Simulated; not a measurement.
# KAuS: the cost of one run

Program: an electronic-structure code. Level of theory: reference: DFT PBE, plane waves, PAW, scalar-relativistic, no spin polarisation. These are calculated values, not measurements.

1 further run of the same task is left out (it didn't finish).

## Step 1: The structure to begin with

The structure is orthorhombic, space group Cmcm (No. 63). The conventional cell has a = 6.290 Å, b = 7.833 Å, c = 6.506 Å, α = 90.00°, β = 90.00°, γ = 90.00°. K (site symmetry m2m) has 5 S at 3.21 to 3.50 Å and 6 Au at 3.34 to 3.68 Å as nearest neighbours. Au (site symmetry 2/m) is surrounded by 2 S at 2.30 Å. Around S (site symmetry m2m) lie 2 Au at 2.30 Å and 3 K at 3.21 to 3.28 Å.

Structure file:

```
CELL_PARAMETERS angstrom
3.14513 3.91645 0.00000
3.14513 -3.91645 0.00000
0.00000 0.00000 -6.50580
ATOMIC_POSITIONS crystal
K 0.37300 0.62700 0.75000
K 0.62700 0.37300 0.25000
Au 0.00000 0.00000 0.00000
Au 0.00000 0.00000 0.50000
S 0.79200 0.20800 0.75000
S 0.20800 0.79200 0.25000
```

## Step 2: Reference

Input file input.yaml:

```yaml
crystal:
  lattice:
    - [3.145133, 3.91645, 0.0]
    - [3.145133, -3.91645, 0.0]
    - [0.0, 0.0, -6.505796]
  atoms:
    - { symbol: K, position: [0.373, 0.627, 0.75] }
    - { symbol: K, position: [0.627, 0.373, 0.25] }
    - { symbol: Au, position: [0.0, 0.0, 0.0] }
    - { symbol: Au, position: [0.0, 0.0, 0.5] }
    - { symbol: S, position: [0.792, 0.208, 0.75] }
    - { symbol: S, position: [0.208, 0.792, 0.25] }
  symmetry: { tolerance: 0.0003 }
kpoints:
  mp_grid: { grid: [4, 4, 3], shift: [0, 0, 0] }
magnetization:
  spin_polarized: false
scf:
  occupations: { method: fermi_dirac }
hamiltonian:
  pseudopotentials: { kind: paw }
  xc: pbe
total_charge: -2
basis:
  ecutwfc: 420
output:
  forces: true
  stress: true
  eigenvalues: true
  write_density: true
  write_potential: true
  elf: true
  volumetric_format: npy
```

Started as:

```
$ dft run input.yaml --threads 1 --pin off --max-ram 2560MiB --backend cpu --events-out ev --progress --plain --runs-dir out
```

What time and memory should one allow on 1 thread of an x86-64 CPU, shared host?

About 4.2 s, with a peak of 0.47 GiB.
